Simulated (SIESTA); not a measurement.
MnPt3:

```
CELL_PARAMETERS angstrom
3.90000 0.00000 0.00000
0.00000 3.90000 0.00000
0.00000 0.00000 3.90000
ATOMIC_POSITIONS crystal
Pt 0.50000 0.50000 0.00000
Pt 0.50000 0.00000 0.50000
Pt 0.00000 0.50000 0.50000
Mn 0.00000 0.00000 0.00000
```

* Program: SIESTA 5.4.2
* Task: single point
* Functional: PBE
* Potentials or basis: PseudoDojo 0.4 standard (PBE files)
* Basis: DZP (energy shift 0.003 Ry; two zetas on semicore shells)
* Grid cutoff: 800 Ry
* Energy shift: 0.003 Ry
* k mesh: 7 × 7 × 7
* Occupations: fermi-dirac, width 0.05 eV
* Spin: collinear spin, ferromagnetic start
* Starting moments: [0.0, 0.0, 0.0, 4.0] μB

On this cell: pressure 6.2 GPa; largest force zero by symmetry; net moment 4.23 μB per cell; site moments Pt +0.03; Mn +4.14 μB; band gap on the k mesh none (metal or under the smearing width).

The same run follows on a disturbed copy (atoms moved at random, drawn with an rms of 0.05 Å):

```xyz
4
Lattice="3.9000 0.0000 0.0000 0.0000 3.9000 0.0000 0.0000 0.0000 3.9000" Properties=species:S:1:pos:R:3 pbc="T T T"
Pt    1.9698    1.9245    0.0136
Pt    1.9633   -0.0572    1.9650
Pt   -0.0231    1.9554    1.9807
Mn   -0.0026   -0.0211    0.0471
```

Question: What does the disturbed cell give?

Answer: The energy (extrapolated to zero smearing) moves by +10.9 meV/atom; pressure 6.8 GPa; largest force 0.989 eV/Å; net moment 4.23 μB per cell; site moments Pt +0.03; Mn +4.13 μB; band gap on the k mesh none (metal or under the smearing width).

Forces on the atoms (eV/Å):
```
Pt  -0.481 -0.303  0.159
Pt  -0.414  0.863  0.105
Pt   0.731 -0.662 -0.074
Mn   0.166  0.105 -0.188
```

Stress tensor (GPa, compression positive):
```
 6.90 -0.27 -0.13
-0.27  6.76 -0.07
-0.13 -0.07  6.75
```

Caveats: short orbitals over semicore shells can move pressures by several GPa; the basis of atomic orbitals isn't converged, which shifts pressures, moduli and gaps.

Of two timed runs behind this (PBE single point; inputs of 4 atoms), the shorter took 6.4 min of wall time and the longer 6.5 min, on one thread of Intel Xeon Platinum 8375C (Ice Lake). Launch command of the longer: `siesta < MnPt3.fdf > MnPt3.out 2>&1`. The hosts were shared, so the times are rough.
